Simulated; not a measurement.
# TiSi (Amm2): further runs

The runs below take TiSi through band structure, with BLYP, r2SCAN.

All numbers are computed with an electronic-structure code; they aren't measurements. Logs are shortened: lines on timing, memory, paths and dates and some standing lists are left out, and cuts for length are marked.

### 1 The structure

It takes space group Amm2 (No. 38, orthorhombic). Conventional cell: a = 3.799 Å, b = 3.613 Å, c = 4.279 Å, α = 90.00°, β = 90.00°, γ = 90.00°. Ti (site symmetry mm2) has 8 Si at 2.62 to 2.90 Å and 4 Ti at 2.80 Å as nearest neighbours. Si (site symmetry mm2) is surrounded by 8 Ti at 2.62 to 2.90 Å and 4 Si at 2.80 Å.

The cell comes from a database or a generator and needn't be the stable form of this composition.

### 2 Band structure, BLYP

File input.yaml:

```yaml
crystal:
  lattice:
    - [3.798949, 0.0, 0.0]
    - [0.0, 1.806697, 2.139481]
    - [0.0, -1.806697, 2.139481]
  atoms:
    - { symbol: Ti, position: [0.0, 0.044836, 0.044836] }
    - { symbol: Si, position: [0.5, 0.556664, 0.556664] }
hamiltonian:
  xc: blyp
  pseudopotentials: { kind: paw }
kpoints:
  mp_grid: { grid: [7, 10, 10] }
  band_path:
    path:
      - [[0.0, 0.0, 0.0], [0.0, 0.428276372, -0.428276372], [0.0, 0.0, -0.5], [-0.5, 0.0, -0.5], [-0.5, 0.428276372, -0.428276372], [-0.5, 0.0, 0.0], [0.0, 0.0, 0.0], [0.0, -0.5, -0.5], [0.0, -0.428276372, -0.571723628], [-0.5, -0.428276372, -0.571723628], [-0.5, -0.5, -0.5], [0.0, -0.5, -0.5]]
      - [[-0.5, 0.0, 0.0], [-0.5, -0.5, -0.5]]
    npoints: 14
scf:
  occupations: { method: fermi_dirac, width: 0.05 }
  n_extra_bands: 6
output:
  forces: true
  stress: true
  eigenvalues: true
  fatbands: false
```

Potentials or basis: built-in PAW.

Started as:

```bash
$ dft run input.yaml --threads 2 --pin off --max-ram 5632MiB --backend cpu --events-out ev --progress --plain --runs-dir out
```

Standard output:

```text
Warning: RAYON_NUM_THREADS=2 ignored (pool sized by the plan → 2); use --threads N
scf.n_extra_bands = 6 over 8 filled bands (N_el = 16.0): the run solves 14 bands
Engine: dft, aarch64-unknown-linux-gnu
Pseudopotentials: kind: paw
Pseudopotential: Ti, paw, valence charge 12, recommended cutoff 420 eV (normal), Ti.paw
Pseudopotential: Si, paw, valence charge 4, recommended cutoff 420 eV (normal), Si.paw
Functional definition: BLYP
  parameter beta = 0.0042
  parameter a = 0.04918
  parameter b = 0.132
  parameter c = 0.2533
  parameter d = 0.349
  exchange = b88_x(beta = beta)
  correlation = lyp_c(a = a, b = b, c = c, d = d)
Crystal: 2 atoms, lattice volume = 29.369 Å³
Basis set: ecut = 420 eV, 573 PW (Γ), exchange–correlation on 54×40×40 points (8 copies of the dense FFT grid, shifted against one another)
Bands: 14, of which v1, the nominal top of the filled ones, is band 8 counted from 1 (7 counted from 0)
Symmetry: 4 space group operations
Space group: Amm2 (ITA 38), of the structure as read, at distance tolerance 3.1e-5 Å
k-points: 124 of 700 (time reversal used)
Non-local potential: Ti, projectors of the file, l = 0: 3, l = 1: 2, l = 2: 3, l = 3: 1
Non-local potential: Si, projectors of the file, l = 0: 2, l = 1: 2, l = 2: 2
PAW form: soft (Blöchl's): semilocal exchange-correlation on the pseudo side does not see the compensation charge
PAW frozen core: Ti, regenerated for the run's functional, and the local potential with it (the file was generated under x = pbe(κ = 0.804, μ = 0.2195149727645171), c = pbe(β = 0.06672455060314922))
PAW frozen core: Si, regenerated for the run's functional, and the local potential with it (the file was generated under x = pbe(κ = 0.804, μ = 0.2195149727645171), c = pbe(β = 0.06672455060314922))
PAW one-centre angular grid: Ti, 590 points (default); XC on 64 Gauss nodes
PAW one-centre angular grid: Si, 110 points (default); XC on 64 Gauss nodes
Initial density: superposition of atomic densities (neutral atoms: chi_scale 0, normalization atom), corrected by the library's trained network
Initial wavefunctions: pseudopotential atomic-orbital guess
Functional: x = b88, c = lyp
SCF iter   1: F=—  HF=-3145.960326 eV  |F-HF|=—  |Δ(HF+E_count)|=         —  Δρ=1.10e-2  dr2=3.34e-2  ethr=1.77e-3  ⟨swp⟩=5.1  Hψ=9415  notcnv=0  defer=1
preconditioner: auto → none  [metal: Δε(μ)=0.020 eV  Ē_g=7.413 eV  σ=0.050 eV  W_gap=0.10  n_scr=6 (ndim 8)  ℏωp=19.4 eV  f_vac=0.000  D(μ)=1.18/eV (n_scr^D=6)  sad-step TF]
SCF iter   2: F=—  HF=-3145.953097 eV  |F-HF|=—  |Δ(HF+E_count)|=   7.23e-3  Δρ=6.19e-3  dr2=1.12e-2  ethr=2.09e-4  ⟨swp⟩=2.0  Hψ=3325  notcnv=0  defer=99
SCF iter   3: F=—  HF=-3145.950118 eV  |F-HF|=—  |Δ(HF+E_count)|=   2.98e-3  Δρ=5.67e-4  dr2=9.51e-5  ethr=7.01e-5  ⟨swp⟩=2.0  Hψ=2770  notcnv=0  defer=99
SCF iter   4: F=—  HF=-3145.950156 eV  |F-HF|=—  |Δ(HF+E_count)|=   3.78e-5  Δρ=8.85e-5  dr2=2.29e-6  ethr=5.94e-7  ⟨swp⟩=2.5  Hψ=2517  notcnv=0  defer=99
SCF iter   5: F=—  HF=-3145.950157 eV  |F-HF|=—  |Δ(HF+E_count)|=   1.34e-6  Δρ=2.94e-5  dr2=1.97e-7  ethr=1.43e-8  ⟨swp⟩=2.0  Hψ=2167  notcnv=0  defer=99
SCF iter   6: F=-3145.950157 eV  HF=-3145.950157 eV  |F-HF|=7.94e-9  |Δ(HF+E_count)|=   2.14e-8  Δρ=6.07e-6  dr2=1.38e-8  ethr=6.25e-10  ⟨swp⟩=6.7  Hψ=7672  notcnv=0
SCF 1 converged in 6 iterations: F = -3145.950157 eV  dr2 = 1.38e-8
NSCF: frozen V_eff on 170 k-points
SCF converged after 6 iterations
Free energy (F): -3145.950157 eV
Harris-Foulkes:  -3145.950157 eV  (|F-HF|=7.94e-9)
Internal energy: -3145.940808 eV  (E = F + TS)
E sigma→0 (E₀):  -3145.945483 eV
Entropy (-TS):   -0.009349 eV (-4.674 meV/atom)
Fermi energy:    13.707686 eV
--- Per-component energies (eV) ---
  E_band       = -122.261259
  E_kinetic    = 317.511962
  E_local      = -964.262549  (includes V_loc(G=0)·N_el)
  E_nonlocal   = 35.722755
  E_hartree    = 415.011986
  E_xc         = -151.355614
  E_vxc        = -167.130304  (∫ρ·V_xc dr)
  E_paw        = -1574.244154  (= ΣΔE_a)
  E_vpaw       = -174.128708  (= ΣTr[D̂ρ^β])
  E_aug_tail   = 0.000131  (compensation charges beyond the density's cutoff)
  E_ewald      = -1224.356707
  E_core_change = 0.031382  (= ΣΔE_core)
  E_smearing   = -0.009349  (= −TS)
  E_closure    = 0.000000  (closes the sum)
  Σ components = -3145.950157   (vs F -3145.950157, Δ=0.00e0)
--- Forces (eV/Å), atoms counted from 1 ---
  atom   1  Ti    -0.00000000     0.00000000     0.02859021
  atom   2  Si     0.00000000    -0.00000000    -0.02858581
  max |Σ_I F_I| component: 4.40e-6 eV/Å
--- Stress (GPa, compression-positive) ---
        6.268268      -0.000000      -0.000000
       -0.000000       5.804037       0.000000
       -0.000000       0.000000       5.602324
  P = ⅓ Tr σ = 5.8915 GPa (58.915 kbar)
--- Band table (eV; the first three rows and the last of 124) ---
  k-point 0: bands = ["-42.8943", "-19.3871", "-18.9852", "-18.8793", "2.1270", "11.4694", "12.1700", "12.6046", "15.2769", "16.0292", "16.4938", "18.7543", "19.7165", "20.0914"]
  k-point 1: bands = ["-42.8879", "-19.3807", "-19.0147", "-18.8993", "2.3258", "11.6204", "12.0158", "12.5958", "15.4781", "16.0723", "16.2820", "17.7231", "19.5745", "20.1315"]
  k-point 2: bands = ["-42.8711", "-19.3637", "-19.1301", "-18.9114", "2.9118", "11.6632", "11.8574", "12.3351", "15.7878", "15.9044", "16.2584", "16.4152", "19.8524", "20.2311"]
  k-point 123: bands = ["-42.7636", "-19.4194", "-19.3361", "-19.2862", "9.0003", "9.5789", "10.5226", "10.8598", "15.4037", "16.0172", "17.2487", "17.6726", "17.9835", "18.1487"]
```

Wall time 5.4 s (2 threads of Arm Neoverse V1, shared host); peak memory 0.35 GiB.

What came out:

```
Free energy            : -3145.9502 eV
Pressure               : 5.9 GPa
Largest force          : 0.029 eV/Å
Band gap on the k mesh : none (metal or under the smearing width)
```

Forces in eV/Å, atoms in the order of the input:
```
Ti   0.000  0.000  0.029
Si   0.000  0.000 -0.029
```

Levels at the corners of the path, in eV from the Fermi level:
| point | band 6 | band 7 | band 8 | band 9 | band 10 | band 11 |
| --- | --- | --- | --- | --- | --- | --- |
| Γ | -2.24 | -1.54 | -1.10 | 1.57 | 2.32 | 2.79 |
| X | -3.53 | -2.74 | -0.77 | -0.62 | 0.01 | 3.32 |
| S | -6.10 | -2.79 | -0.87 | 1.71 | 2.25 | 4.09 |
| R | -4.57 | -2.46 | -1.64 | 1.40 | 1.77 | 1.87 |
| A | -4.53 | -3.51 | -1.97 | 1.97 | 2.04 | 2.74 |
| Z | -6.27 | -0.82 | 0.51 | 0.58 | 1.73 | 2.88 |
| Γ | -2.24 | -1.54 | -1.10 | 1.57 | 2.32 | 2.79 |
| Y | -3.67 | -1.33 | -1.10 | -0.78 | -0.26 | 2.82 |
| X1 | -3.53 | -2.74 | -0.77 | -0.62 | 0.01 | 3.32 |
| A1 | -4.53 | -3.51 | -1.97 | 1.97 | 2.04 | 2.74 |
| T | -3.67 | -3.37 | -3.23 | 2.08 | 2.70 | 3.09 |
| Y | -3.67 | -1.33 | -1.10 | -0.78 | -0.26 | 2.82 |
| Z | -6.27 | -0.82 | 0.51 | 0.58 | 1.73 | 2.88 |
| T | -3.67 | -3.37 | -3.23 | 2.08 | 2.70 | 3.09 |

Caveat: the PAW data sets come from PBE, with cores solved anew for the run's functional, which leaves a small shift of forces and pressure.

### 3 Band structure, r2SCAN

input.yaml, as its differences from that of step 2:

```diff
@@ -9,3 +9,3 @@
 hamiltonian:
-  xc: blyp
+  xc: r2scan
   pseudopotentials: { kind: paw }
```

Potentials or basis: built-in PAW.

Started as:

```bash
$ dft run input.yaml --threads 2 --pin off --max-ram 5632MiB --backend cpu --events-out ev --progress --plain --runs-dir out
```

Standard output:

```text
Warning: RAYON_NUM_THREADS=2 ignored (pool sized by the plan → 2); use --threads N
scf.n_extra_bands = 6 over 8 filled bands (N_el = 16.0): the run solves 14 bands
[... 2 set-up lines as earlier in the session ...]
Pseudopotential: Ti, paw, valence charge 12, recommended cutoff 500 eV (meta_gga), Ti.paw
Pseudopotential: Si, paw, valence charge 4, recommended cutoff 500 eV (meta_gga), Si.paw
Functional definition: r2SCAN
  parameter k0 = 0.174
  parameter k1 = 0.065
  parameter a1 = 4.9479
  exchange = r2scan_x(k0 = k0, k1 = k1, a1 = a1)
  correlation = r2scan_c
Crystal: 2 atoms, lattice volume = 29.369 Å³
Basis set: ecut = 500 eV, 741 PW (Γ), exchange–correlation on 120×96×96 points (64 copies of the dense FFT grid, shifted against one another)
[... 35 lines left out ...]
  E_local      = -956.301877  (includes V_loc(G=0)·N_el)
  E_nonlocal   = 32.194605
  E_hartree    = 410.589518
  E_xc         = -146.302469
  E_vxc        = -185.600695  (∫ρ·V_xc dr)
  E_paw        = -1576.667804  (= ΣΔE_a)
  E_vpaw       = -183.436616  (= ΣTr[D̂ρ^β])
  E_aug_tail   = 0.000097  (compensation charges beyond the density's cutoff)
  E_vtau       = 11.324264  (kinetic-family band-sum trace: ∫τ·v_τ [+ j·A + Jᵃ·Aᵃ] dr)
  E_ewald      = -1224.356707
  E_core_change = -0.329890  (= ΣΔE_core)
  E_smearing   = -0.007347  (= −TS)
  E_closure    = 0.000000  (closes the sum)
  Σ components = -3144.510806   (vs F -3144.510806, Δ=0.00e0)
--- Forces (eV/Å), atoms counted from 1 ---
  atom   1  Ti    -0.00000000     0.00000000     0.04664041
  atom   2  Si     0.00000000    -0.00000000    -0.04661239
  max |Σ_I F_I| component: 2.80e-5 eV/Å
--- Stress (GPa, compression-positive) ---
       -1.278263      -0.000000      -0.000000
       -0.000000      -1.598835       0.000000
       -0.000000       0.000000      -3.034370
  P = ⅓ Tr σ = -1.9705 GPa (-19.705 kbar)
--- Band table (eV; the first three rows and the last of 124) ---
  k-point 0: bands = ["-45.7563", "-21.1163", "-20.6933", "-20.5855", "0.9350", "10.8242", "11.4960", "12.1040", "15.0941", "15.9415", "16.4629", "18.7695", "19.7175", "20.1369"]
  k-point 1: bands = ["-45.7495", "-21.1095", "-20.7248", "-20.6063", "1.1474", "10.9811", "11.3657", "12.0830", "15.2856", "15.9701", "16.2294", "17.6462", "19.5887", "20.1361"]
  k-point 2: bands = ["-45.7319", "-21.0914", "-20.8478", "-20.6184", "1.7736", "11.0555", "11.2088", "11.7994", "15.6403", "15.8190", "16.0864", "16.2270", "19.8930", "20.2000"]
  k-point 123: bands = ["-45.6198", "-21.1541", "-21.0630", "-21.0100", "8.1894", "9.0127", "9.9020", "10.4984", "15.0985", "15.4679", "16.7971", "17.5185", "17.7768", "18.0240"]
```

bands.tsv:

```text
# k_distance	band_0	band_1	band_2	band_3	band_4	band_5	band_6	band_7	band_8	band_9	band_10	band_11	band_12	band_13
# fermi_ev = 13.317900
# lock_threshold_ev = 1e-6
[... 185 lines left out ...]
11.224726	-58.963092	-34.371013	-34.357262	-34.312295	-7.585528	-4.022795	-2.928970	-0.048759	0.960215	2.062365	2.102796	2.335318	5.539239	6.317550
11.329611	-58.952409	-34.413727	-34.345462	-34.341123	-6.903469	-3.941561	-3.162691	-1.058444	1.347528	2.199751	2.297650	2.898454	5.466539	5.583248
11.434496	-58.944366	-34.445529	-34.362763	-34.336617	-6.190505	-3.926613	-3.331562	-2.017884	1.817652	2.306839	2.528388	3.457862	4.976463	5.413470
11.539381	-58.939371	-34.465122	-34.376153	-34.331142	-5.516501	-3.935885	-3.433608	-2.844381	2.210898	2.391643	2.749292	3.957015	4.533381	5.381144
11.644266	-58.937677	-34.471745	-34.380687	-34.329289	-5.165593	-3.942011	-3.467740	-3.246869	2.328904	2.466794	2.853282	4.201382	4.355896	5.370285
```

Wall time 14 s (2 threads of Arm Neoverse V1, shared host); peak memory 0.44 GiB.

What came out:

- Free energy: -3144.5108 eV
- Pressure: -2.0 GPa
- Largest force: 0.047 eV/Å
- Band gap on the k mesh: none (metal or under the smearing width)

Forces on the atoms (eV/Å):
```
Ti   0.000  0.000  0.047
Si   0.000  0.000 -0.047
```

Stress tensor (GPa, compression positive):
```
-1.28  0.00  0.00
 0.00 -1.60  0.00
 0.00  0.00 -3.03
```

Levels at the corners of the path, in eV from the Fermi level:
| point | band 5 | band 6 | band 7 | band 8 | band 9 | band 10 | band 11 | band 12 |
| --- | --- | --- | --- | --- | --- | --- | --- | --- |
| Γ | -12.38 | -2.49 | -1.82 | -1.21 | 1.78 | 2.62 | 3.15 | 5.45 |
| X | -6.16 | -3.99 | -3.08 | -0.78 | -0.61 | 0.04 | 3.78 | 3.83 |
| S | -8.04 | -6.71 | -2.95 | -0.92 | 2.01 | 2.53 | 4.37 | 5.02 |
| R | -8.27 | -5.15 | -2.91 | -1.84 | 1.58 | 2.00 | 2.18 | 3.61 |
| A | -5.05 | -4.92 | -3.79 | -2.02 | 1.83 | 2.28 | 2.74 | 4.40 |
| Z | -10.95 | -6.90 | -0.89 | 0.65 | 0.72 | 1.97 | 3.26 | 7.29 |
| Γ | -12.38 | -2.49 | -1.82 | -1.21 | 1.78 | 2.62 | 3.15 | 5.45 |
| Y | -6.07 | -4.15 | -1.55 | -1.27 | -0.78 | -0.22 | 3.26 | 3.32 |
| X1 | -6.16 | -3.99 | -3.08 | -0.78 | -0.61 | 0.04 | 3.78 | 3.83 |
| A1 | -5.05 | -4.92 | -3.79 | -2.02 | 1.83 | 2.28 | 2.74 | 4.40 |
| T | -5.17 | -3.94 | -3.47 | -3.25 | 2.33 | 2.47 | 2.85 | 4.20 |
| Y | -6.07 | -4.15 | -1.55 | -1.27 | -0.78 | -0.22 | 3.26 | 3.32 |
| Z | -10.95 | -6.90 | -0.89 | 0.65 | 0.72 | 1.97 | 3.26 | 7.29 |
| T | -5.17 | -3.94 | -3.47 | -3.25 | 2.33 | 2.47 | 2.85 | 4.20 |

Caveat: the PAW data sets come from PBE, with cores solved anew for the run's functional, which leaves a small shift of forces and pressure.
